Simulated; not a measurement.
## Varying the input for BaNi₂P₂

The reference input for the program (plane-wave DFT with PAW):

```yaml
crystal:
  lattice:
    - [-1.9547469421, 1.9547469421, 6.041130156]
    - [1.9547469421, -1.9547469421, 6.041130156]
    - [1.9547469421, 1.9547469421, -6.041130156]
  atoms:
    - { symbol: Ba, position: [0.0, 0.0, 0.0] }
    - { symbol: Ni, position: [0.75, 0.25, 0.5], spin: 2.0 }
    - { symbol: Ni, position: [0.25, 0.75, 0.5], spin: 2.0 }
    - { symbol: P, position: [0.66077013, 0.66077013, 0.0] }
    - { symbol: P, position: [0.33922987, 0.33922987, 0.0] }
basis:
  ecutwfc: 420
kpoints:
  mp_grid: { grid: [6, 6, 6] }
hamiltonian:
  xc: pbe
scf:
  occupations: { method: gaussian, width: 0.1 }
  lower_state_search: "off"
output:
  forces: true
  stress: true
  eigenvalues: true
  populations: true
magnetization:
  spin_polarized: true
```

Command:

```bash
dft run input.yaml --threads 1 --pin off --max-ram 1331MiB --backend cpu --events-out ev --progress --plain --runs-dir out
```

The run converges in 15 SCF iterations on 30 irreducible k-points: pressure 1.40 GPa, largest force 0.368 eV/Å, no gap, cell moment 0.00 μB. It warns that the starting moments were lost.

Settings here are deliberately varied, not converged. Each trial's input is given as a difference from the reference's; energies are extrapolated to zero smearing where there is one, and pressure is positive in compression. Charged cells sit in a uniform background, and their pressures hang on that convention.

Trial 1:

```diff
 crystal:
   atoms:
-    - { symbol: Ni, position: [0.75, 0.25, 0.5], spin: 2.0 }
-    - { symbol: Ni, position: [0.25, 0.75, 0.5], spin: 2.0 }
+    - { symbol: Ni, position: [0.75, 0.25, 0.5] }
+    - { symbol: Ni, position: [0.25, 0.75, 0.5] }
-basis:
-  ecutwfc: 420
+basis: {}
 kpoints:
-  mp_grid: { grid: [6, 6, 6] }
+  mp_grid: { grid: [4, 4, 4] }
 hamiltonian:
-  xc: pbe
+  xc: blyp
 scf:
-  lower_state_search: "off"
 output:
-  populations: true
-magnetization:
-  spin_polarized: true
```

The run converges in 8 SCF iterations on 13 irreducible k-points: pressure 6.89 GPa, largest force 0.594 eV/Å, no gap. Forces of BLYP on these PAW sets can be off by 10 %.

Trial 2:

```diff
 crystal:
   atoms:
-    - { symbol: Ni, position: [0.75, 0.25, 0.5], spin: 2.0 }
-    - { symbol: Ni, position: [0.25, 0.75, 0.5], spin: 2.0 }
+    - { symbol: Ni, position: [0.75, 0.25, 0.5], spin: 0.5 }
+    - { symbol: Ni, position: [0.25, 0.75, 0.5], spin: -0.5 }
 kpoints:
-  mp_grid: { grid: [6, 6, 6] }
+  mp_grid: { grid: [2, 2, 2] }
 scf:
+  max_iter: 98
 magnetization:
+  initial_magnetization: 1.5
+  spin_locking: { lock_magnetization: hard }
```

The run converges in 19 SCF iterations on 4 irreducible k-points: energy 36.7 meV per atom above the reference, pressure 1.19 GPa, largest force 0.814 eV/Å, no gap, cell moment 1.50 μB. It warns that the starting moments were lost; that the SCF threshold is loose for the stress.

Trial 3:

```diff
 crystal:
   atoms:
-    - { symbol: Ni, position: [0.75, 0.25, 0.5], spin: 2.0 }
-    - { symbol: Ni, position: [0.25, 0.75, 0.5], spin: 2.0 }
+    - { symbol: Ni, position: [0.75, 0.25, 0.5] }
+    - { symbol: Ni, position: [0.25, 0.75, 0.5] }
-basis:
-  ecutwfc: 420
+basis: {}
 kpoints:
-  mp_grid: { grid: [6, 6, 6] }
+  mp_grid: { grid: [4, 4, 4] }
 scf:
-  lower_state_search: "off"
 output:
-  populations: true
-magnetization:
-  spin_polarized: true
```

The run converges in 7 SCF iterations on 13 irreducible k-points: energy 1.65 meV per atom above the reference, pressure 1.28 GPa, largest force 0.357 eV/Å, no gap.

Trial 4 (one atom moved):

```diff
 crystal:
   atoms:
-    - { symbol: Ba, position: [0.0, 0.0, 0.0] }
-    - { symbol: Ni, position: [0.75, 0.25, 0.5], spin: 2.0 }
-    - { symbol: Ni, position: [0.25, 0.75, 0.5], spin: 2.0 }
+    - { symbol: Ba, position: [0.0165531941, 0.0165531941, 0.0] }
+    - { symbol: Ni, position: [0.75, 0.25, 0.5] }
+    - { symbol: Ni, position: [0.25, 0.75, 0.5] }
 kpoints:
-  mp_grid: { grid: [6, 6, 6] }
+  mp_grid: { grid: [2, 2, 2], shift: [0.5, 0.5, 0] }
 scf:
-  lower_state_search: "off"
 output:
-  populations: true
-magnetization:
-  spin_polarized: true
```

The run converges in 7 SCF iterations on 3 irreducible k-points: energy 63.5 meV per atom above the reference, pressure 2.14 GPa, largest force 1.208 eV/Å, no gap. It warns that the mesh lowers the symmetry.

Trial 5:

```diff
 crystal:
   atoms:
-    - { symbol: Ni, position: [0.75, 0.25, 0.5], spin: 2.0 }
-    - { symbol: Ni, position: [0.25, 0.75, 0.5], spin: 2.0 }
+    - { symbol: Ni, position: [0.75, 0.25, 0.5] }
+    - { symbol: Ni, position: [0.25, 0.75, 0.5] }
 kpoints:
-  mp_grid: { grid: [6, 6, 6] }
+  mp_grid: { grid: [4, 4, 4] }
 hamiltonian:
-  xc: pbe
+  xc: lda
 scf:
-  lower_state_search: "off"
 output:
-  populations: true
-magnetization:
-  spin_polarized: true
```

The run converges in 7 SCF iterations on 13 irreducible k-points: pressure -6.04 GPa, largest force 0.160 eV/Å, no gap.

Trial 6:

```diff
 crystal:
   atoms:
-    - { symbol: Ni, position: [0.75, 0.25, 0.5], spin: 2.0 }
-    - { symbol: Ni, position: [0.25, 0.75, 0.5], spin: 2.0 }
+    - { symbol: Ni, position: [0.75, 0.25, 0.5], spin: 3.0 }
+    - { symbol: Ni, position: [0.25, 0.75, 0.5], spin: 3.0 }
 basis:
-  ecutwfc: 420
+  ecutwfc: "0.4 keV"
 scf:
+  max_iter: 50
```

The program refuses the input:

```text
Error: YAML parse error: error: line 13 column 12: unknown unit factor `keV`
```

Trial 7 (volume scaled):

```diff
 crystal:
   lattice:
-    - [-1.9547469421, 1.9547469421, 6.041130156]
-    - [1.9547469421, -1.9547469421, 6.041130156]
-    - [1.9547469421, 1.9547469421, -6.041130156]
+    - [-1.9930850468, 1.9930850468, 6.159613769]
+    - [1.9930850468, -1.9930850468, 6.159613769]
+    - [1.9930850468, 1.9930850468, -6.159613769]
   atoms:
-    - { symbol: Ni, position: [0.75, 0.25, 0.5], spin: 2.0 }
-    - { symbol: Ni, position: [0.25, 0.75, 0.5], spin: 2.0 }
+    - { symbol: Ni, position: [0.75, 0.25, 0.5] }
+    - { symbol: Ni, position: [0.25, 0.75, 0.5] }
 kpoints:
-  mp_grid: { grid: [6, 6, 6] }
+  mp_grid: { grid: [2, 2, 2] }
+  band_path: { path: [[0, 0, 0], [0.5, 0, 0], [0.5, 0.5, 0.5]], npoints: 4 }
 hamiltonian:
+  dispersion: none
 scf:
-  lower_state_search: "off"
 output:
-  populations: true
-magnetization:
-  spin_polarized: true
```

The run converges in 8 SCF iterations on 4 irreducible k-points: pressure -4.25 GPa, largest force 0.306 eV/Å, no gap.

Trial 8:

```diff
 crystal:
   atoms:
-    - { symbol: Ni, position: [0.75, 0.25, 0.5], spin: 2.0 }
-    - { symbol: Ni, position: [0.25, 0.75, 0.5], spin: 2.0 }
+    - { symbol: Ni, position: [0.75, 0.25, 0.5] }
+    - { symbol: Ni, position: [0.25, 0.75, 0.5] }
 basis:
-  ecutwfc: 420
+  ecutwfc: "19 Ha"
 kpoints:
-  mp_grid: { grid: [6, 6, 6] }
+  mp_grid: { grid: [2, 1, 3] }
 scf:
-  lower_state_search: "off"
 output:
-  populations: true
-magnetization:
-  spin_polarized: true
```

The run converges in 8 SCF iterations on 4 irreducible k-points: energy 49.7 meV per atom above the reference, pressure 1.89 GPa, largest force 0.383 eV/Å, no gap. It warns that the mesh lowers the symmetry.

Trial 9:

```diff
 crystal:
   atoms:
-    - { symbol: Ni, position: [0.75, 0.25, 0.5], spin: 2.0 }
-    - { symbol: Ni, position: [0.25, 0.75, 0.5], spin: 2.0 }
+    - { symbol: Ni, position: [0.75, 0.25, 0.5] }
+    - { symbol: Ni, position: [0.25, 0.75, 0.5] }
 kpoints:
-  mp_grid: { grid: [6, 6, 6] }
+  mp_grid: { grid: [6, 1, 1] }
+  band_path: { path: [[0, 0, 0], [0.5, 0, 0], [0.5, 0.5, 0.5]], npoints: 4 }
 scf:
-  occupations: { method: gaussian, width: 0.1 }
-  lower_state_search: "off"
+  occupations: { method: fermi_dirac }
 output:
-  forces: true
+  forces: false
-  populations: true
-magnetization:
-  spin_polarized: true
```

The run converges in 10 SCF iterations on 4 irreducible k-points: energy 685 meV per atom above the reference, pressure 7.42 GPa, no gap. It warns that the mesh lowers the symmetry.

Trial 10:

```diff
 crystal:
   lattice:
-    - [-1.9547469421, 1.9547469421, 6.041130156]
-    - [1.9547469421, -1.9547469421, 6.041130156]
-    - [1.9547469421, 1.9547469421, -6.041130156]
+    - [-1.8340755648, 1.8340755648, 5.6681962072]
+    - [1.8340755648, -1.8340755648, 5.6681962072]
+    - [1.8340755648, 1.8340755648, -5.6681962072]
   atoms:
-    - { symbol: Ni, position: [0.75, 0.25, 0.5], spin: 2.0 }
-    - { symbol: Ni, position: [0.25, 0.75, 0.5], spin: 2.0 }
+    - { symbol: Ni, position: [0.75, 0.25, 0.5] }
+    - { symbol: Ni, position: [0.25, 0.75, 0.5] }
+total_charge: 56
 kpoints:
-  mp_grid: { grid: [6, 6, 6] }
+  mp_grid: { kspacing: 1.2 }
 hamiltonian:
-  xc: pbe
+  xc: lda
 scf:
-  lower_state_search: "off"
+  max_iter: 79
 output:
-  populations: true
-magnetization:
-  spin_polarized: true
```

The program refuses the input:

```text
Error: inconsistent input (total_charge): 56 leaves 0.000 electrons of the 56 valence electrons — a charged cell must keep at least one electron
```

Next try, with these keys changed back:

```diff
-total_charge: 56
```

The run converges in 7 SCF iterations on 6 irreducible k-points: pressure 21.24 GPa, largest force 2.210 eV/Å, no gap.

Wall-clock times with 5 atoms in the input, where recorded: LDA single point (2 runs), 3.9 to 6.1 s each; PBE single point (7 runs), 3.6 to 47 s each; BLYP single point, 8.9 s. They ran on one thread (processor not recorded). The times give a sense of scale, and aren't a controlled comparison. The program was a development build.
